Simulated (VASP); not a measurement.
# BN, self-consistent run: which settings are enough?

BN, sheet, 2 atoms in the cell. PBE; PAW potentials N, B (PBE set). VASP 6.6.1.

Wanted: levels at the zone centre within 0.003 eV.

What the run is for: levels.

Levels at the zone centre: counted from the valence top at that point.

POSCAR:
```
BN
1.0
    2.5017062525      0.0000000000      0.0000000000
    1.2492946936     -2.1674401819      0.0000000000
    0.0000000000      0.0000000000    -16.0000000000
N B
1 1
Direct
    0.0000000000      1.0000000000      0.5000000000
    0.6666026900      0.6666026900      0.5000000000
```

The series start from Plane-wave cutoff (eV): 520; k-point mesh: 10 × 10 × 1; Bands in all (NBANDS): 14; Electronic algorithm: ALGO=Normal; Placing of the Fermi level (EFERMI): EFERMI=MIDGAP. Each series keeps the choices made before it, and each single choice may use up half of a tolerance.

## Plane-wave cutoff (eV)

| Plane-wave cutoff (eV) | Levels at the zone centre, largest deviation (eV) | SCF iterations | Time (s) |
|---|---|---|---|
| 400 | 0.0148 | 23 | 17 |
| 460 | 0.0021 | 22 | 21 |
| 520 | 0.0015 | 22 | 29 |
| 600 | 0.0011 | 22 | 31 |
| 720 (reference) | 0.0000 | 22 | 52 |

Chosen: 520, the loosest value from which every tighter one stays within half of the tolerance.

## k-point mesh

| k-point mesh | Levels at the zone centre, largest deviation (eV) | SCF iterations | Time (s) |
|---|---|---|---|
| 3 × 3 × 1 | 0.0495 | 23 | 6.4 |
| 4 × 4 × 1 | 0.0063 | 22 | 8.3 |
| 5 × 5 × 1 | 0.0070 | 23 | 11 |
| 7 × 7 × 1 | 0.0002 | 22 | 17 |
| 8 × 8 × 1 | 0.0001 | 22 | 20 |
| 10 × 10 × 1 | 0.0000 | 22 | 29 |
| 13 × 13 × 1 | 0.0000 | 22 | 43 |
| 16 × 16 × 1 | 0.0000 | 22 | 65 |
| 20 × 20 × 1 (reference) | 0.0000 | 22 | 94 |

Chosen: 7 × 7 × 1.

## Bands in all (NBANDS)

| Bands in all (NBANDS) | Levels at the zone centre, largest deviation (eV) | SCF iterations | Time (s) |
|---|---|---|---|
| 5 | 0.0002 | 22 | 7.9 |
| 6 | 0.0001 | 22 | 9.3 |
| 8 | 0.0002 | 22 | 12 |
| 10 | 0.0001 | 22 | 13 |
| 14 | 0.0000 | 22 | 17 |
| 24 (reference) | 0.0000 | 22 | 25 |

Chosen: 5.

## Electronic algorithm

| Electronic algorithm | Levels at the zone centre, largest deviation (eV) | SCF iterations | Time (s) |
|---|---|---|---|
| ALGO=Normal | 0.0000 | 22 | 7.9 |
| ALGO=Fast | 0.0003 | 23 | 7.7 |
| ALGO=VeryFast | no result | 120 | 39 |
| ALGO=All ISEARCH=1 | 0.0002 | 20 | 7.7 |
| ALGO=All ISEARCH=0 | 0.0002 | 20 | 7.5 |
| ALGO=Damped TIME=0.4 | 0.0003 | 25 | 6.9 |
| ALGO=Damped TIME=0.1 | 0.0014 | 42 | 11 |

Chosen: ALGO=Normal; no other choice that stays within half of the tolerance saves 30 % of the time.

## Placing of the Fermi level (EFERMI)

| Placing of the Fermi level (EFERMI) | Levels at the zone centre, largest deviation (eV) | SCF iterations | Time (s) |
|---|---|---|---|
| EFERMI=MIDGAP | 0.0000 | 22 | 7.9 |
| EFERMI=LEGACY | 0.0000 | 22 | 7.3 |

Chosen: EFERMI=MIDGAP.

## All choices together

| Input | Levels at the zone centre, largest deviation (eV) | Time (s) |
|---|---|---|
| the program's defaults (naive) | 0.0592 | 1.7 |
| chosen settings | 0.0015 | 7.9 |
| reference settings throughout | 0.0000 | 285 |

The tolerance is met.

Values of the reference run: Levels at the zone centre: -0.0102, 0, 6.01 eV from the valence top at Gamma.

## The input

INCAR:
```
SYSTEM = BN
  GGA = PE
  LDIPOL = .True.
  IDIPOL = 3
  DIPOL = 0.5 0.5 0.500
  ISMEAR = 0
  SIGMA = 0.03
  LWAVE = .False.
  LCHARG = .False.
  ISIF = 0
  PREC = Accurate
  LASPH = .True.
  LREAL = .False.
  ALGO = Normal
  EDIFF = 1E-6
  NELM = 120
  GGA_COMPAT = .False.
  ENCUT = 520
  EFERMI = MIDGAP
  NELMDL = -8
  NBANDS = 5
```

KPOINTS:
```
Automatic mesh
0
Gamma
  7 7 1
  0 0 0
```

Commands:
```
cat potpaw_PBE.64/N/POTCAR potpaw_PBE.64/B/POTCAR > POTCAR
mpirun -np 1 vasp_std > vasp.out
```

Limits: The sheet's bonds weren't relaxed.

The chosen input took VASP 6.6.1 7.9 s on 1 core (AMD EPYC 9R45 (Zen 5)), a shared host.

## An input that fails: damping step far too long

The electronic loop stops at its limit of 56 steps.

Changes against the starting input:
```
- ALGO = Normal
- NELM = 120
+ ALGO = Damped
+ NELM = 56
+ TIME = 2.0
```
